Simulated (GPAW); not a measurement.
# ZnS (F-43m) in GPAW: a series of runs

The runs below take ZnS through single point, dielectric tensor, optical spectrum, equation of state, with GLLB-SC, PBE0.

Everything below comes from runs of GPAW 26.7.0. Logs are shortened: lines on timing, memory, paths and dates and some standing lists are left out, and cuts for length are marked. The log counts tension as positive stress, the text compression.

## 1. The crystal as given

It takes space group F-43m (No. 216, cubic). The conventional cell has a = 5.404 Å, b = 5.404 Å, c = 5.404 Å, α = 90.00°, β = 90.00°, γ = 90.00°. Zn (site symmetry -43m) is surrounded by 4 S at 2.34 Å. S (site symmetry -43m) is surrounded by 4 Zn at 2.34 Å.

## 2. Single point, GLLB-SC (cell strained at random at fixed volume)

run.py

```python
from ase.dft.bandgap import bandgap
from ase.io import read, write
from gpaw import GPAW, PW

atoms = read('POSCAR')

calc = GPAW(mode=PW(500),
            xc='GLLBSC',
            kpts={'size': (7, 7, 7), 'gamma': True},
            occupations={'name': 'fermi-dirac', 'width': 0.05},
            nbands=18,
            convergence={'density': 1e-05, 'energy': 1e-05},
            maxiter=80,
            txt='gpaw.txt')
atoms.calc = calc
energy = atoms.get_potential_energy()
calc.write('gs.gpw')
write('result.traj', atoms)
print('Fermi level:', round(calc.get_fermi_level(), 4), 'eV')
print(f'Gap: {bandgap(calc)[0]:.4f} eV, direct: {bandgap(calc, direct=True)[0]:.4f} eV')
```

POSCAR

```
ZnS
1.0
   -0.0382040000      2.7348470000      2.7079200000
    2.6814300000     -0.0177600000      2.6874770000
    2.6587110000      2.6916850000      0.0049580000
Zn S
1 1
Direct
    0.7500000000      0.7500000000      0.7500000000
    0.0000000000      0.0000000000      0.0000000000
```

Potentials or basis: the program's PAW data sets (release 1.2.1) made for this functional, pw.

On the command line:

```bash
OMP_NUM_THREADS=1 python run.py
```

gpaw.txt:

```text
___ ___ ___ _ _ _
 |   |   |_  | | | |
 | | | | | . | | | |
 |__ |  _|___|_____|  26.7.0
 |___|_|

Input parameters:
  convergence: {density: 1e-05,
                energy: 1e-05}
  kpts: {gamma: True,
         size: (7, 7, 7)}
  maxiter: 80
  mode: {ecut: 500.0,
         name: pw}
  nbands: 18
  occupations: {name: fermi-dirac,
                width: 0.05}
  xc: GLLBSC

System changes: positions, numbers, cell, pbc, initial_charges, initial_magmoms

Initialize ...

species:
  Zn:
    name:    Zinc
    Z:       30.0
    valence: 12
    core:    18
    charge:  0.0  # [|e|]
    compensation charges:
      type: gauss
      rc: 0.37  # [Å]
      lmax: 2
    cutoffs:
      filter: 2.14  # [Å]
      core: 2.23  # [Å]
    projectors
    | kind |    occ | energy [eV] | rcut [Å] |
    |------|--------|-------------|----------|
    |   4s |  2.000 |      -8.797 |    1.286 |
    |   4p |  0.000 |      -3.452 |    1.270 |
    |   3d | 10.000 |     -13.837 |    1.180 |
    |    s |        |      18.415 |    1.286 |
    |    p |        |      23.759 |    1.270 |
    |    d |        |      13.374 |    1.180 |

    Using partial waves for Zn as LCAO basis

  S:
    name:    Sulfur
    Z:       16.0
    valence: 6
    core:    10
    charge:  0.0  # [|e|]
    compensation charges:
      type: gauss
      rc: 0.24  # [Å]
      lmax: 2
    cutoffs:
      filter: 1.77  # [Å]
      core: 1.66  # [Å]
    projectors
    | kind |    occ | energy [eV] | rcut [Å] |
    |------|--------|-------------|----------|
    |   3s |  2.000 |     -20.260 |    0.974 |
    |   3p |  4.000 |     -10.120 |    0.979 |
    |    s |        |       6.952 |    0.974 |
    |    p |        |      17.091 |    0.979 |
    |    d |        |       0.000 |    0.900 |

    Using partial waves for S as LCAO basis

Reference energy: -59661.916395  # eV

Spin-paired calculation

Convergence criteria:
 Maximum [total energy] change in last 3 cyles: 1e-05 eV / valence electron
 Maximum integral of absolute [dens]ity change: 1e-05 electrons / valence electron
 Maximum integral of absolute [eigenst]ate change: 4e-08 eV^2 / valence electron
 Maximum number of scf [iter]ations: 80
 (Square brackets indicate name in SCF output, whereas a 'c' in
 the SCF output indicates the quantity has converged.)

Symmetries present (total): 1

  ( 1  0  0)
  ( 0  1  0)
  ( 0  0  1)

343 k-points: 7 x 7 x 7 Monkhorst-Pack grid
172 k-points in the irreducible part of the Brillouin zone
       k-points in crystal coordinates                weights
   0:     0.00000000    0.00000000    0.00000000          1/343
   1:     0.00000000    0.00000000    0.14285714          2/343
   2:     0.00000000    0.00000000    0.28571429          2/343
   3:     0.00000000    0.00000000    0.42857143          2/343
   4:     0.00000000    0.14285714   -0.42857143          2/343
   5:     0.00000000    0.14285714   -0.28571429          2/343
   6:     0.00000000    0.14285714   -0.14285714          2/343
   7:     0.00000000    0.14285714    0.00000000          2/343
   8:     0.00000000    0.14285714    0.14285714          2/343
   9:     0.00000000    0.14285714    0.28571429          2/343
          ...
 171:     0.42857143    0.42857143    0.42857143          2/343

Wave functions: Plane wave expansion
  Cutoff energy: 500.000 eV
  Number of coefficients (min, max): 969, 1015
  Pulay-stress correction: 0.000000 eV/Ang^3 (de/decut=0.000000)
  Using FFTW library
  ScaLapack parameters: grid=1x1, blocksize=None
  Wavefunction extrapolation:
    Improved wavefunction reuse through dual PAW basis

Occupation numbers: Fermi-Dirac:
  width: 0.0500  # eV

Eigensolver
   Davidson(niter=2)

Densities:
  Coarse grid: 20*20*20 grid
  Fine grid: 40*40*40 grid
  Total Charge: 0.000000

Density mixing:
  Method: separate
  Backend: msr1
  Linear mixing parameter: 0.05
  old densities: 10
  Width of damping distribution: 1.1
  Damping of long wavelength oscillations: 20

Hamiltonian:
  XC and Coulomb potentials evaluated on a 40*40*40 grid
  Using the GLLBSC Exchange-Correlation functional
  External potential:
    NoExternalPotential

XC parameters: GLLBSC functional being used consists of
  -----------------------------------------------------------------------
  | Weight | Module     | Description                                   |
  -----------------------------------------------------------------------
  |  1.000 | SCREENING  | GGA_X_PBE_SOL with 2 nearest neighbor stencil |
  |  1.000 | RESPONSE   | eps=0.0500 eV                                 |
  |  1.000 | XC         | GGA_C_PBE_SOL with 2 nearest neighbor stencil |
  -----------------------------------------------------------------------

Number of atoms: 2
Number of atomic orbitals: 13
Number of bands in calculation: 18
Number of valence electrons: 18
Bands to converge: occupied

... initialized

Initializing position-dependent things.

Density initialized from atomic densities
Creating initial wave functions:
  13 bands from LCAO basis set
  5 bands from random numbers

                    Zn

       S

Atomic positions and initial magnetic moments

Positions:
   0 Zn     3.976453    4.056579    4.050266    ( 0.0000,  0.0000,  0.0000)
   1 S      0.000000    0.000000    0.000000    ( 0.0000,  0.0000,  0.0000)

Unit cell:
           periodic     x           y           z      points  spacing
  1. axis:    yes   -0.038204    2.734847    2.707920    20     0.1580
  2. axis:    yes    2.681430   -0.017760    2.687477    20     0.1564
  3. axis:    yes    2.658711    2.691685    0.004958    20     0.1546

  Lengths:   3.848854   3.796434   3.783376
  Angles:   60.399943  60.034673  60.809465

Effective grid spacing dv^(1/3) = 0.1702

iter:   1    -8.026030
iter:   2    -8.196479   -1.25  -1.21
iter:   3    -7.396911   -2.05  -1.14
iter:   4    -7.173170   -2.04  -1.55
iter:   5    -7.219181   -2.22  -1.48
iter:   6    -7.089461   -2.80  -1.81
iter:   7    -7.108434   -3.96  -1.73
iter:   8    -7.252452   -2.59  -1.70
iter:   9    -7.246139   -3.19  -2.11
iter:  10    -7.282536   -4.21  -2.34
iter:  11    -7.299359   -4.77  -2.84
iter:  12    -7.305389   -5.71  -3.75
iter:  13    -7.305261   -7.06  -4.06
iter:  14    -7.304920   -7.87c -4.40
iter:  15    -7.305031   -8.02c -4.58
iter:  16    -7.305011c  -9.38c -5.21c

Converged after 16 iterations.

Dipole moment: (2.510997, 2.536453, 2.506287) |e|*Ang

Energy contributions relative to reference atoms: (reference = -59661.916395)

Kinetic:        +41.836038
Potential:      -37.697988
External:        +0.000000
XC:             -11.711801
Entropy (-ST):   -0.000000
Local:           +0.268740
SIC:             +0.000000
--------------------------
Free energy:     -7.305011
Extrapolated:    -7.305011

GLLBSC response reference energy: 2.25744 eV (from HOMO)

Showing only first 2 kpts
 Kpt  Band  Eigenvalues  Occupancy
  0     7      2.22986    2.00000
  0     8      2.25744    2.00000
  0     9      4.76575    0.00000
  0    10      8.70010    0.00000

  1     7      1.97614    2.00000
  1     8      2.05257    2.00000
  1     9      5.63445    0.00000
  1    10      8.90451    0.00000

Fermi level: 3.88832

Gap: 2.508 eV
Transition (v -> c):
  (s=0, k=0, n=8, [0.00, 0.00, 0.00]) -> (s=0, k=0, n=9, [0.00, 0.00, 0.00])
No difference between direct/indirect transitions
Writing to gs.gpw (mode='')
```

Wall time 47 s (1 thread of Arm Neoverse V2, shared host); peak memory 0.22 GiB.

Results:

```yaml
Band_gap_on_the_k_mesh_Kohn-Sham_part_alone: 2.51 eV, direct
```

Caveat: a model potential gives levels but no total energy.

## 3. Dielectric tensor, GLLB-SC (cell strained at random at fixed volume)

run.py

```python
import numpy as np
from ase.dft.bandgap import bandgap
from ase.io import read, write
from gpaw import GPAW, PW
from gpaw.response.df import DielectricFunction

atoms = read('POSCAR')

calc = GPAW(mode=PW(500),
            xc='GLLBSC',
            kpts={'size': (7, 7, 7), 'gamma': True},
            occupations={'name': 'fermi-dirac', 'width': 0.001},
            nbands=18,
            convergence={'density': 1e-06},
            maxiter=150,
            txt='gpaw.txt')
atoms.calc = calc
energy = atoms.get_potential_energy()
calc.write('gs.gpw')
write('result.traj', atoms)
print('Fermi level:', round(calc.get_fermi_level(), 4), 'eV')
print(f'Gap: {bandgap(calc)[0]:.4f} eV, direct: {bandgap(calc, direct=True)[0]:.4f} eV')

for size in [(8, 8, 8), (12, 12, 12)]:
    name = 'x'.join(str(n) for n in size)
    dense = calc.fixed_density(kpts={'size': size, 'gamma': True},
                               nbands=35, convergence={'bands': 29},
                               update_fermi_level=True, txt=f'dense-{name}.txt')
    dense.write(f'{name}.gpw', mode='all')
    df = DielectricFunction(f'{name}.gpw', frequencies=np.array([0.0]), hilbert=False, eta=0.001,
                            ecut=80, nbands=29, intraband=False, txt=f'df-{name}.txt')
    for xc in ['RPA', 'ALDA_X', 'ALDA']:
        for direction in ['x', 'y', 'z', [0, 1, 1], [1, 0, 1], [1, 1, 0]]:
            e0, e = df.get_macroscopic_dielectric_constant(xc=xc, direction=direction)
            print(f'{name} {xc} {direction}: {e0:.4f} without, {e:.4f} with local fields')
```

POSCAR is that of step 2.

Potentials or basis: the program's PAW data sets (release 1.2.1) made for this functional, pw.

On the command line:

```bash
OMP_NUM_THREADS=1 python run.py
```

gpaw.txt:

```text
___ ___ ___ _ _ _
 |   |   |_  | | | |
 | | | | | . | | | |
 |__ |  _|___|_____|  26.7.0
 |___|_|

Input parameters:
  convergence: {density: 1e-06}
  kpts: {gamma: True,
         size: (7, 7, 7)}
  maxiter: 150
  mode: {ecut: 500.0,
         name: pw}
  nbands: 18
  occupations: {name: fermi-dirac,
                width: 0.001}
  xc: GLLBSC

System changes: positions, numbers, cell, pbc, initial_charges, initial_magmoms

Initialize ...

species:
  Zn:
    name:    Zinc
    Z:       30.0
    valence: 12
    core:    18
    charge:  0.0  # [|e|]
    compensation charges:
      type: gauss
      rc: 0.37  # [Å]
      lmax: 2
    cutoffs:
      filter: 2.14  # [Å]
      core: 2.23  # [Å]
    projectors
    | kind |    occ | energy [eV] | rcut [Å] |
    |------|--------|-------------|----------|
    |   4s |  2.000 |      -8.797 |    1.286 |
    |   4p |  0.000 |      -3.452 |    1.270 |
    |   3d | 10.000 |     -13.837 |    1.180 |
    |    s |        |      18.415 |    1.286 |
    |    p |        |      23.759 |    1.270 |
    |    d |        |      13.374 |    1.180 |

    Using partial waves for Zn as LCAO basis

  S:
    name:    Sulfur
    Z:       16.0
    valence: 6
    core:    10
    charge:  0.0  # [|e|]
    compensation charges:
      type: gauss
      rc: 0.24  # [Å]
      lmax: 2
    cutoffs:
      filter: 1.77  # [Å]
      core: 1.66  # [Å]
    projectors
    | kind |    occ | energy [eV] | rcut [Å] |
    |------|--------|-------------|----------|
    |   3s |  2.000 |     -20.260 |    0.974 |
    |   3p |  4.000 |     -10.120 |    0.979 |
    |    s |        |       6.952 |    0.974 |
    |    p |        |      17.091 |    0.979 |
    |    d |        |       0.000 |    0.900 |

    Using partial waves for S as LCAO basis

Reference energy: -59661.916395  # eV

Spin-paired calculation

Convergence criteria:
 Maximum [total energy] change in last 3 cyles: 0.0005 eV / valence electron
 Maximum integral of absolute [dens]ity change: 1e-06 electrons / valence electron
 Maximum integral of absolute [eigenst]ate change: 4e-08 eV^2 / valence electron
 Maximum number of scf [iter]ations: 150
 (Square brackets indicate name in SCF output, whereas a 'c' in
 the SCF output indicates the quantity has converged.)

Symmetries present (total): 1

  ( 1  0  0)
  ( 0  1  0)
  ( 0  0  1)

343 k-points: 7 x 7 x 7 Monkhorst-Pack grid
172 k-points in the irreducible part of the Brillouin zone
       k-points in crystal coordinates                weights
   0:     0.00000000    0.00000000    0.00000000          1/343
   1:     0.00000000    0.00000000    0.14285714          2/343
   2:     0.00000000    0.00000000    0.28571429          2/343
   3:     0.00000000    0.00000000    0.42857143          2/343
   4:     0.00000000    0.14285714   -0.42857143          2/343
   5:     0.00000000    0.14285714   -0.28571429          2/343
   6:     0.00000000    0.14285714   -0.14285714          2/343
   7:     0.00000000    0.14285714    0.00000000          2/343
   8:     0.00000000    0.14285714    0.14285714          2/343
   9:     0.00000000    0.14285714    0.28571429          2/343
          ...
 171:     0.42857143    0.42857143    0.42857143          2/343

Wave functions: Plane wave expansion
  Cutoff energy: 500.000 eV
  Number of coefficients (min, max): 969, 1015
  Pulay-stress correction: 0.000000 eV/Ang^3 (de/decut=0.000000)
  Using FFTW library
  ScaLapack parameters: grid=1x1, blocksize=None
  Wavefunction extrapolation:
    Improved wavefunction reuse through dual PAW basis

Occupation numbers: Fermi-Dirac:
  width: 0.0010  # eV

Eigensolver
   Davidson(niter=2)

Densities:
  Coarse grid: 20*20*20 grid
  Fine grid: 40*40*40 grid
  Total Charge: 0.000000

Density mixing:
  Method: separate
  Backend: msr1
  Linear mixing parameter: 0.05
  old densities: 10
  Width of damping distribution: 1.1
  Damping of long wavelength oscillations: 20

Hamiltonian:
  XC and Coulomb potentials evaluated on a 40*40*40 grid
  Using the GLLBSC Exchange-Correlation functional
  External potential:
    NoExternalPotential

XC parameters: GLLBSC functional being used consists of
  -----------------------------------------------------------------------
  | Weight | Module     | Description                                   |
  -----------------------------------------------------------------------
  |  1.000 | SCREENING  | GGA_X_PBE_SOL with 2 nearest neighbor stencil |
  |  1.000 | RESPONSE   | eps=0.0500 eV                                 |
  |  1.000 | XC         | GGA_C_PBE_SOL with 2 nearest neighbor stencil |
  -----------------------------------------------------------------------

Number of atoms: 2
Number of atomic orbitals: 13
Number of bands in calculation: 18
Number of valence electrons: 18
Bands to converge: occupied

... initialized

Initializing position-dependent things.

Density initialized from atomic densities
Creating initial wave functions:
  13 bands from LCAO basis set
  5 bands from random numbers

                    Zn

       S

Atomic positions and initial magnetic moments

Positions:
   0 Zn     3.976453    4.056579    4.050266    ( 0.0000,  0.0000,  0.0000)
   1 S      0.000000    0.000000    0.000000    ( 0.0000,  0.0000,  0.0000)

Unit cell:
           periodic     x           y           z      points  spacing
  1. axis:    yes   -0.038204    2.734847    2.707920    20     0.1580
  2. axis:    yes    2.681430   -0.017760    2.687477    20     0.1564
  3. axis:    yes    2.658711    2.691685    0.004958    20     0.1546

  Lengths:   3.848854   3.796434   3.783376
  Angles:   60.399943  60.034673  60.809465

Effective grid spacing dv^(1/3) = 0.1702

iter:   1    -8.026030
iter:   2    -8.196479   -1.25  -1.21
iter:   3    -7.396911   -2.05  -1.14
iter:   4    -7.173170   -2.04  -1.55
iter:   5    -7.219181   -2.22  -1.48
iter:   6    -7.089461   -2.80  -1.81
iter:   7    -7.108434   -3.96  -1.73
iter:   8    -7.252452   -2.59  -1.70
iter:   9    -7.246139   -3.19  -2.11
iter:  10    -7.282536   -4.21  -2.34
iter:  11    -7.299359   -4.77  -2.84
iter:  12    -7.305389   -5.71  -3.75
iter:  13    -7.305261c  -7.06  -4.06
iter:  14    -7.304920c  -7.87c -4.40
iter:  15    -7.305031c  -8.02c -4.58
iter:  16    -7.305011c  -9.38c -5.21
iter:  17    -7.305002c -10.62c -5.94
iter:  18    -7.305001c -11.40c -6.24c

Converged after 18 iterations.

Dipole moment: (2.511005, 2.536461, 2.506295) |e|*Ang

Energy contributions relative to reference atoms: (reference = -59661.916395)

Kinetic:        +41.836910
Potential:      -37.698820
External:        +0.000000
XC:             -11.711860
Entropy (-ST):   -0.000000
Local:           +0.268769
SIC:             +0.000000
--------------------------
Free energy:     -7.305001
Extrapolated:    -7.305001

GLLBSC response reference energy: 2.25746 eV (from HOMO)

Showing only first 2 kpts
 Kpt  Band  Eigenvalues  Occupancy
  0     7      2.22988    2.00000
  0     8      2.25746    2.00000
  0     9      4.76577    0.00000
  0    10      8.70011    0.00000

  1     7      1.97616    2.00000
  1     8      2.05259    2.00000
  1     9      5.63446    0.00000
  1    10      8.90453    0.00000

Fermi level: 3.02933

Gap: 2.508 eV
Transition (v -> c):
  (s=0, k=0, n=8, [0.00, 0.00, 0.00]) -> (s=0, k=0, n=9, [0.00, 0.00, 0.00])
No difference between direct/indirect transitions
Writing to gs.gpw (mode='')
```

Wall time 8.3 min (1 thread of Arm Neoverse V2, shared host); peak memory 1.5 GiB.

Results:

| Property | Result |
| --- | --- |
| Band gap on the k mesh, Kohn-Sham part alone | 2.51 eV, direct |
| Electronic dielectric tensor (diagonal) | 5.06, 5.10, 5.07 |

Electronic dielectric tensor:
```
 5.06 -0.04 -0.01
-0.04  5.10  0.02
-0.01  0.02  5.07
```

Caveat: a model potential gives levels but no total energy; the long-wavelength limit can be off by several per cent where d states take part; response on these states lacks terms of the Hamiltonian.

(Part 1 of 2 ends here.)
